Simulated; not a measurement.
**PbF4 (I4/mmm), tetragonal deformation path**

These are results of DFT r2SCAN, scalar-relativistic, plane waves, PAW, not measurements. Cutoff 500 eV, Γ-centred 8×8×8 k-points, Gaussian smearing of 0.05 eV. Spin–orbit coupling is left out, which can shift energies with elements as heavy as these. No spin polarisation. Energies are free energies at this smearing, counted from the undisturbed cell; pressure is positive in compression.

The starting cell (as given, not relaxed at this level; it stands at 2.3 GPa, and it needn't be the usual structure):

```yaml
crystal:
  lattice:
    - [-2.12350, 2.12350, 4.01500]
    - [2.12350, -2.12350, 4.01500]
    - [2.12350, 2.12350, -4.01500]
  atoms:
    - { symbol: Pb, position: [0.00000, 0.00000, 0.00000] }
    - { symbol: F, position: [0.24500, 0.24500, 0.00000] }
    - { symbol: F, position: [0.75500, 0.75500, 0.00000] }
    - { symbol: F, position: [0.50000, 0.00000, 0.50000] }
    - { symbol: F, position: [0.00000, 0.50000, 0.50000] }
```

The cell holds layers and no dispersion correction was added, so their binding is poorly described.

At fixed volume and fractional coordinates, lengths along (0.000, 0.000, 1.000) are scaled against those across it; ρ is that ratio over its starting value.

```csv
ρ,ΔE (meV/atom)
0.800,537.9
0.850,262.4
0.920,59.0
0.960,11.0
1.000,0.0
1.050,28.0
1.100,93.3
1.200,309.5
1.300,611.8
```

Q: Predict the pressure (GPa) at each point.

A:
```tsv
ρ	pressure (GPa)
0.800	22.9
0.850	14.3
0.920	6.5
0.960	3.9
1.000	2.3
1.050	1.4
1.100	1.8
1.200	5.3
1.300	11.9
```

Cost: 9 runs of about 2.3 core-minutes in all, on Arm Neoverse V2 (shared hosts).